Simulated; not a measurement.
**Rb$_{2}$NaRhF$_{6}$, a database entry at a rescaled volume**

```
Na Rh Rb F
1.0
     0.00000    4.27271    4.27271
     4.27271    0.00000    4.27271
     4.27271    4.27271    0.00000
Na Rh Rb F
1 1 2 6
Cartesian
  4.2727 4.2727 4.2727
  0.0000 0.0000 0.0000
  2.1364 2.1364 2.1364
  6.4091 6.4091 6.4091
  1.9996 4.2727 4.2727
  4.2727 1.9996 4.2727
  6.5458 4.2727 4.2727
  4.2727 6.5458 4.2727
  4.2727 4.2727 1.9996
  4.2727 4.2727 6.5458
```

The numbers come from plane-wave PAW DFT: PBEsol, no spin polarisation, 420 eV, 5×5×5 Γ-centred k points, fermi-dirac occupations (width 0.1 eV). Nothing was relaxed.

Contacts: Rh–F at 2.00 Å: least valence density 0.67 e/Å³ and ELF 0.16 there. Na–F at 2.27 Å: least valence density 0.13 e/Å³ and ELF 0.02 there, a closed-shell (ionic or weak) contact. Rb–F at 3.02 Å: least valence density 0.07 e/Å³ and ELF 0.03 there, a closed-shell (ionic or weak) contact. These are pseudo-fields; inside the PAW spheres they differ from the all-electron ones.
Charges: Bader charges in e: Rb +0.89, Na +0.90, Rh +1.52, F -0.70. In the mean Rh gives up most and F takes most.
Formation energy: -2.38 eV an atom against the elements' usual phases (free molecules for gases, crystals otherwise, with no correction for O₂ or N₂), so it is bound against them; other compounds may still compete. Relaxing would lower it.
Stress: The pressure is -1.8 GPa (compression positive), so with the atoms held at these fractions the cell would first shrink.
Electronic structure: The gap is 1.84 eV, direct at the points sampled. A semilocal functional usually gives too small a gap.

Origin: a database entry at a rescaled volume.

Cost: the run behind this (10 atoms in its input) took 70 s of wall time on one thread (processor not recorded). The program was a development build.
